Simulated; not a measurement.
Runs of the program on PtS2. It takes space group P-3m1 (No. 164, trigonal). Conventional cell: a = 3.543 Å, b = 3.543 Å, c = 5.039 Å, α = 90.00°, β = 90.00°, γ = 120.00°. Around Pt (site symmetry -3m) lie 6 S at 2.34 Å. S (site symmetry 3m) is surrounded by 3 Pt at 2.34 Å.

| task | level | spin | cell | k mesh | smearing | points for each segment of the path | gap on the mesh (eV) | pressure (GPa) | relaxed volume (Å³/atom) | largest force (eV/Å) |
| --- | --- | --- | --- | --- | --- | --- | --- | --- | --- | --- |
| relaxation of cell and atoms | LDA | off | relaxed | 9 × 9 × 5 | fermi-dirac 0.05 eV | - | none | 0.0 | 16.60 | - |
| single point | PBE | off | as given | 9 × 9 × 5 | gaussian 0.011 eV | - | 1.02 | 11.6 | - | 1.26 |
| band structure | LDA | off | as given | 9 × 9 × 5 | fermi-dirac 0.05 eV | 14 | (a) | 3.6 | - | 0.80 |
| relaxation of cell and atoms | revPBE+D3(BJ) | off | relaxed | 9 × 9 × 5 | fermi-dirac 0.05 eV | - | - | 0.0 | 16.42 | - |
| relaxation of cell and atoms | revPBE+D4 | off | relaxed | 9 × 9 × 5 | fermi-dirac 0.05 eV | - | - | 0.0 | 16.55 | - |
| relaxation of cell and atoms | PBE | off | relaxed | 9 × 9 × 5 | fermi-dirac 0.05 eV | - | 1.57 | 0.0 | 23.99 | - |
| band structure | PBE | SOC, no magnetisation | as given | 7 × 7 × 4 | fermi-dirac 0.05 eV | 14 | 0.88 | 11.6 | - | (b) |
| band structure | PBE | off | as given | 9 × 9 × 5 | fermi-dirac 0.05 eV | 14 | 1.02 | 11.6 | - | 1.26 |

Alike in all rows: potentials or basis built-in PAW; cutoff (eV) 420.

Q: Estimate the missing entries.

A: (a) 0.90; (b) 1.27.

Caveats: the plane-wave basis is chosen anew once the cell has moved, so the energies of steps on either side of that aren't comparable (some runs); the PAW data sets come from PBE, with cores solved anew for the run's functional, which leaves a small shift of forces and pressure (some runs); spin-orbit coupling is left out, which moves the levels of the heavy elements (some runs); forces of over 1 eV/Å show positions far from the minimum, so gaps and moduli don't describe the material at rest (some runs); odd divisions of the mesh miss points on the zone boundary, where band edges often lie, so the gap on the mesh can be too wide (some runs); the volume moved by -10 % from the deposited cell, more than functionals usually miss (some runs); the volume moved by over 15 % (some runs).

A k mesh can miss the band edges, and rows without SOC leave out spin-orbit coupling on Pt.

A gap of «none» marks a metal or a gap under the smearing width.

Time and hardware: 8 timed runs behind this (inputs of 3 atoms) took 1.7 to 37 s of wall time each (median 6.8 s), on 2 threads of various Arm Neoverse and Intel Xeon processors. For example: PBE single point, 1.7 s; PBE band structure, 4 s; revPBE+D4 cell relaxation, 6.7 s; revPBE+D3(BJ) cell relaxation, 7 s; PBE cell relaxation, 19 s; PBE band structure with spin-orbit coupling, 37 s. Launch command: `dft run input.yaml --threads 2 --pin off --max-ram 5632MiB --backend cpu --events-out ev --progress --plain --runs-dir out`. The times give a sense of scale, and aren't a controlled comparison. The hosts were shared, and the program was a development build.
